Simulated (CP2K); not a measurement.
AlPt3:

```xyz
4
Lattice="3.8899 0.0000 0.0000 0.0000 3.8899 0.0000 0.0000 0.0000 3.8899" Properties=species:S:1:pos:R:3 pbc="T T T"
Pt    1.9450    0.0000    1.9450
Pt    1.9450    1.9450    0.0000
Pt    0.0000    1.9450    1.9450
Al    0.0000    0.0000    0.0000
```

The cell comes from a database or a generator and needn't be the stable form of this composition.

Base run:

* Program: CP2K 2026.2
* Functional: vdW-DF-cx
* Potentials or basis: POTENTIAL_UZH Pt GTH-PBE-q18, Al GTH-PBE-q3; TZVP-MOLOPT-PBE-GTH basis
* Density cutoff: 9184 eV
* k mesh: 7 × 7 × 7
* Occupations: fermi-dirac, width 0.05 eV
* Spin: no spin polarisation

Its results: band gap on the k mesh none (metal or under the smearing width); pressure -0.5 GPa.

**Question.** The run is repeated on the same cell with these changes: functional from vdW-DF-cx to BLYP. What comes out?

**Answer.** Band gap on the k mesh none (metal or under the smearing width); pressure 16.3 GPa.

Caveats: the potentials were made for another functional, which shifts forces and pressure; the basis of atomic orbitals isn't converged, which shifts pressures, moduli and gaps.

Time and hardware: of two timed runs behind this (inputs of 4 atoms), the shorter needed 70 s of wall time and the longer 79 s, on one thread of Arm Neoverse V2. Launch command: `OMP_NUM_THREADS=1 cp2k.psmp -i alpt3_charges.inp -o alpt3_charges.out`. The hosts were shared, so the times are rough.
